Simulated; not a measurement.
# Cu2O with Sb replacing O: what each run costs

Cu2O with Sb replacing O, cell charge -1. Cell: 48 atoms, space group P-43m, a = 8.520 Å, b = 8.520 Å, c = 8.520 Å, α = 90.00°, β = 90.00°, γ = 90.00°.

All runs are DFT with the program on 4 threads of Intel Xeon Platinum 8375C CPU @ 2.90GHz (Ice Lake) (x86_64; 16 cores open to the job, memory cap 8.0 GiB, no GPU), a shared host.

(1) Rank the runs by wall time, shortest first.
A. relaxation of the ions, PBE, 420 eV, 2×2×2 k-points, smearing 0.01 eV
B. single point, PBE, 420 eV, 2×2×2 k-points, smearing 0.01 eV
C. single point at relaxed positions, r2SCAN, 500 eV, 2×2×2 k-points, smearing 0.01 eV

Results:

(1) B (33 s, 4.4 GiB), C (59 s, 6.3 GiB), A (2.6 min, 5.3 GiB).
